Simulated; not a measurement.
**What a change of settings does to a run on SrTl**

The cell is the one relaxed in the Materials Project (mp-2434), not relaxed further here; entries there can be hypothetical. The listed cell was then made from it by scaling, straining or moving an atom.

First run: DFT, PBEsol, PAW with the program's default frozen-core files, scalar-relativistic.

Command: `dft run input.yaml --threads 1 --pin off --max-ram 2048MiB --backend cpu --events-out ev --progress --plain --runs-dir out` The run took 12 s on 1 thread of Arm Neoverse V1, with other jobs on the host, peak memory 0.45 GiB.

```yaml
crystal:
  lattice:
    - [4.0426898234, 0.0, 0.0]
    - [0.0, 4.0426898234, 0.0]
    - [0.0, 0.0, 4.1034815199]
  atoms:
    - { symbol: Sr, position: [0.0, 0.0, 0.0] }
    - { symbol: Tl, position: [0.5, 0.5, 0.5] }
kpoints:
  mp_grid: { grid: [10, 10, 10] }
scf:
  occupations: { method: fermi_dirac, width: 0.05 }
hamiltonian:
  xc: pbesol
  pseudopotentials: { kind: paw }
output:
  forces: true
  stress: true
  eigenvalues: true
  efg: { contact_densities: true }
  write_density: true
  write_potential: true
  elf: true
  volumetric_format: npy
```

Result: converged; pressure -0.86 GPa; 6 SCF iterations.

No spin–orbit coupling, which matters for the heavy atoms here.

The input is then changed:

```diff
@@ -8,7 +8,8 @@
     - { symbol: Tl, position: [0.5, 0.5, 0.5] }
 kpoints:
-  mp_grid: { grid: [10, 10, 10] }
+  mp_grid: { grid: [8, 8, 8] }
 scf:
   occupations: { method: fermi_dirac, width: 0.05 }
+  n_extra_bands: 32
 hamiltonian:
   xc: pbesol
@@ -19,7 +20,3 @@
   eigenvalues: true
   efg: { contact_densities: true }
-  write_density: true
-  write_potential: true
-  elf: true
-  volumetric_format: npy
```

Question: What does the second run give?

Answer: It converged; energy at zero smearing +4.1 meV/atom from the first run; pressure -0.93 GPa; 6 SCF iterations.
